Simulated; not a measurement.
# TiOs: from pressures at one cell to lattice constants

```
CELL_PARAMETERS angstrom
3.08000 0.00000 0.00000
0.00000 3.08000 0.00000
0.00000 0.00000 3.08000
ATOMIC_POSITIONS crystal
Ti 0.50000 0.50000 0.50000
Os 0.00000 0.00000 0.00000
```

The cell is COD entry 1537945, as deposited and not checked against the literature; nothing was relaxed.

Spin–orbit coupling is left out, though it moves levels of the heavy atoms by tenths of an eV or more.

All-electron LAPW, scalar-relativistic.

The runs use a Γ-centred 13×13×13 k mesh, Fermi–Dirac smearing of 0.03 eV, basis error target 0.5 meV/atom, no spin polarisation.

With PBE, a Birch–Murnaghan fit over five volumes gives V0 = 14.81 Å³/atom, B0 = 247.1 GPa and B0′ = 4.23. At the listed cell (14.61 Å³/atom) the functionals give these pressures:

| functional | P (GPa) |
| --- | --- |
| PBE | 3.52 |
| LDA | -10.17 |
| PBEsol | -4.60 |
| r²SCAN | 0.08 |

Taking the stiffness at this cell, B = B0 + B0′P = 261.9 GPa, to hold for all functionals, estimate each one's zero-pressure volume for this shape.

Murnaghan's form from the cell, V0 = V (1 − B0′P/B)^(−1/B0′), gives LDA 14.09, PBEsol 14.36, r²SCAN 14.61 Å³/atom, against 14.81 for PBE; in length, LDA -1.6 %, PBEsol -1.0 %, r²SCAN -0.4 % from PBE. Each functional's own stiffness differs, by 20 to 30 % at times, and the shifts of volume are uncertain by as much.

A second PBEsol run at V/V(cell) = 1.04 gives -13.50 GPa. Use both PBEsol points to improve its estimate.

The mean modulus over that step is −ΔP/Δln V = 227 GPa. A Murnaghan curve with the same B0′ through both points has B0 = 266 GPa and V0 = 14.35 Å³/atom, which confirms the first estimate of 14.36.

Cost: 9 timed runs behind this (inputs of 2 atoms) took 24 to 47 s of wall time each (median 35 s), on one thread of Intel Xeon Platinum 8488C (Sapphire Rapids), where recorded. Launch command of the longest: `dft run input.yaml --threads 1 --pin off --max-ram 2048MiB --backend cpu --events-out ev --progress --plain --runs-dir out`. Some hosts were shared with other jobs. The program was a development build.
